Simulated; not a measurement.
## Which way does BeSe + CdTe ⇌ BeTe + CdSe run?

Plane-wave DFT with scalar-relativistic PAW potentials, cutoff 420 eV, Γ-centred meshes chosen by cell and gap, Gaussian smearing with energies taken to zero width. Every cell was relaxed (cell and atoms) in a run of its own, within the symmetry of its start. Functional: PBE.

Total energies hold large constants for each element; a whole number of eV per atom of each element is taken off below, which cancels in a balanced reaction.

| compound | lowest structure computed | structures tried | V (Å³/atom) | gap on mesh (eV) | E (eV per formula unit, common shift removed) |
| --- | --- | --- | --- | --- | --- |
| BeSe | F-43m | 3 | 17.35 | 2.67 | -1.4373 |
| CdTe | F-43m | 8 | 36.25 | 0.58 | -1.3394 |
| BeTe | F-43m | 3 | 22.70 | 2.03 | -0.4448 |
| CdSe | F-43m | 5 | 29.75 | 0.49 | -1.7968 |

Question: Work out the reaction energy at 0 K.

Answer: ΔE = E(BeTe) + E(CdSe) − E(BeSe) − E(CdTe) = 0.535 eV, or 52 kJ per mole of reaction (134 meV/atom). The left side is lower: Be takes Se and Cd takes Te. All four are computed as solids; where they are solids at ordinary conditions entropy changes little. A lower structure that wasn't tried would shift the value, and mixed crystals may lie lower than either side. This functional puts CdSe lowest in F-43m, which isn't its usual phase at room temperature.

Spin-orbit coupling is left out, which matters for the bands of heavy elements.

Run times: 4 timed runs behind this (PBE cell relaxation; inputs of 2 atoms) needed 1.2 to 14 s of wall time each, on 1 to 4 threads of various Arm Neoverse and Intel Xeon processors. Launch command of the longest: `dft run input.yaml --threads 2 --pin off --max-ram 5120MiB --backend cpu --events-out ev --progress --plain --runs-dir out`. The hosts were shared, and the program was a development build.
